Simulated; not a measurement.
# LaSi3Ir: the effect of target pressure

Crystal: LaSi3Ir.

```xyz
5
Lattice="-2.1390 2.1390 4.9150 2.1390 -2.1390 4.9150 2.1390 2.1390 -4.9150" Properties=species:S:1:pos:R:3 pbc="T T T"
Ir    0.0000    0.0000    6.4416
La    0.0000    0.0000    0.0000
Si    0.0000    0.0000    4.0421
Si    2.1390    0.0000    2.5705
Si    0.0000    2.1390    2.5705
```

Alike in all runs:

```yaml
Program: an electronic-structure code
Task: relaxation of cell and atoms
Functional: PBEsol
Potentials_or_basis: built-in PAW
Cutoff: "420 eV (not typed: the program's choice for these potentials)"
k_mesh: 9 × 9 × 9
Occupations: fermi-dirac, width 0.05 eV
Spin: no spin polarisation
```

Each run relaxes the cell or the atoms first.

Task: One run gave: relaxed volume 15.15 Å³/atom. Which target pressure did it use?
A. 30 GPa
B. 0 GPa
C. 2 GPa
D. 5 GPa
E. 10 GPa

Result: A.

```tsv
target pressure	relaxed volume (Å³/atom)
0 GPa	17.77
2 GPa	17.51
5 GPa	17.16
10 GPa	16.65
20 GPa	15.82
30 GPa	15.15
```

Caveats: the plane-wave basis is chosen anew once the cell has moved, so the energies of steps on either side of that aren't comparable; the PAW data sets come from PBE, with cores solved anew for the run's functional, which leaves a small shift of forces and pressure; the volume moved by over 15 % (some runs).

Time and hardware: 6 timed runs behind this (PBEsol cell relaxation; inputs of 5 atoms) needed 55 to 83 s of wall time each (median 62 s), on 2 threads of Arm Neoverse V2. Launch command: `dft run input.yaml --threads 2 --pin off --max-ram 5632MiB --backend cpu --events-out ev --progress --plain --runs-dir out`. The hosts were shared, so the times are rough. The program was a development build.
